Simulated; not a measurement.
**RbCl: the band gap up the ladder of functionals**

One table from this session's results is given with a row withheld; the runs are named, their logs left out.

Code: an electronic-structure code. PAW datasets, plane waves. (Simulation; spin polarisation is off.)

## The system as given

The cell was relaxed beforehand with r2SCAN.

It is cubic, Fm-3m (No. 225); conventional cell a = 6.611 Å, 36.12 Å³ an atom. Around Rb lie 6 Cl at 3.31 Å; around Cl lie 6 Rb at 3.31 Å.

As a file:

```cif
data_structure
_symmetry_space_group_name_H-M 'Fm-3m'
_symmetry_Int_Tables_number 225
_cell_length_a 6.6115
_cell_length_b 6.6115
_cell_length_c 6.6115
_cell_angle_alpha 90.000
_cell_angle_beta 90.000
_cell_angle_gamma 90.000
_cell_volume 289.00
loop_
_atom_site_label
_atom_site_type_symbol
_atom_site_symmetry_multiplicity
_atom_site_Wyckoff_symbol
_atom_site_fract_x
_atom_site_fract_y
_atom_site_fract_z
_atom_site_occupancy
Rb1 Rb 4 a 0.00000 0.00000 0.00000 1
Cl1 Cl 4 b 0.50000 0.00000 0.00000 1
```

Set-up of the first run:

The input, input.yaml:

```yaml
crystal:
  lattice:
    - [0.0, 3.3057261382, 3.3057261382]
    - [3.3057261382, 0.0, 3.3057261382]
    - [3.3057261382, 3.3057261382, 0.0]
  atoms:
    - { symbol: Rb, position: [0.0, 0.0, 0.0] }
    - { symbol: Cl, position: [0.5, 0.5, 0.5] }
kpoints:
  mp_grid: { grid: [6, 6, 6] }
  band_path:
    path:
      - [[0.0, 0.0, 0.0], [0.5, 2.920567429055e-17, 0.5], [0.625, 0.25, 0.625]]
      - [[0.375, 0.375, 0.75], [0.0, 0.0, 0.0], [0.5, 0.5, 0.5], [0.5, 0.25, 0.75], [0.5, 2.920567429055e-17, 0.5]]
    npoints: 10
hamiltonian:
  xc: pbe
scf:
  occupations: { method: fermi_dirac, width: 0.02 }
  n_extra_bands: 4
output:
  forces: true
  stress: true
  eigenvalues: true
```

Launch:

```console
dft run input.yaml --threads 2 --pin off --max-ram 2211MiB --backend cpu --events-out ev --progress --plain --runs-dir out
```

Steps of the session up to this table: PBE band path; Single point with r2SCAN; Single point with HSE06; PBE+SOC at the same geometry; PBE0; Single point with LDA; G0W0 on PBE; Quasiparticle levels, G0W0@PBE; DDH-PBE0 at the same geometry; HSE06+SOC; r2SCANh; Hartree-Fock.

One table of the session follows, with a row left open; its other results are not shown here.

```
                     level  gap (eV)
                       PBE      4.96
                    r2SCAN         ?
                     HSE06      6.25
                   PBE+SOC      4.91
                      PBE0      6.99
                       LDA      4.51
G0W0@PBE (215 empty bands)      7.57
G0W0@PBE (535 empty bands)      7.72
                  DDH-PBE0      8.49
                 HSE06+SOC      6.20
                   r2SCANh      6.25
              Hartree-Fock     13.07
```

**Question.** Estimate the row for r2SCAN.

**Answer.** gap (eV): 5.56. In the column «gap (eV)» it lies between PBE (4.96) and HSE06+SOC (6.20).

Meshes: PBE 6×6×6, r2SCAN 6×6×6, HSE06 4×4×4, PBE+SOC 6×6×6, PBE0 4×4×4, LDA 6×6×6, DDH-PBE0 4×4×4, HSE06+SOC 4×4×4, r2SCANh 4×4×4, Hartree-Fock 4×4×4

In words: The gap runs from 4.51 eV (LDA) to 13.07 eV (Hartree-Fock). PBE reaches 64 % of the G0W0@PBE value, and r2SCAN 72 %. PBE0 lies 0.74 eV above HSE06, which differs from it by screening the long-range exchange. Hartree-Fock lies above G0W0@PBE by 5.4 eV. G0W0 values are finite-basis, finite-mesh values.

Caveats from the session: Warnings in the runs' records: stress scf threshold loose, stress exchange threshold loose.

Timing: 12 timed runs behind this (inputs of 2 atoms) needed 0.64 s to 3.9 min of wall time each (median 16 s), on 2 threads (processor not recorded). Among them: LDA single point, 0.64 s; PBE band structure, 1 s; r2SCAN single point, 1.9 s; PBE0 single point, 15 s; HSE06 single point, 15 s; r2SCANh single point, 21 s. The times give a sense of scale, and aren't a controlled comparison. The program was a development build.
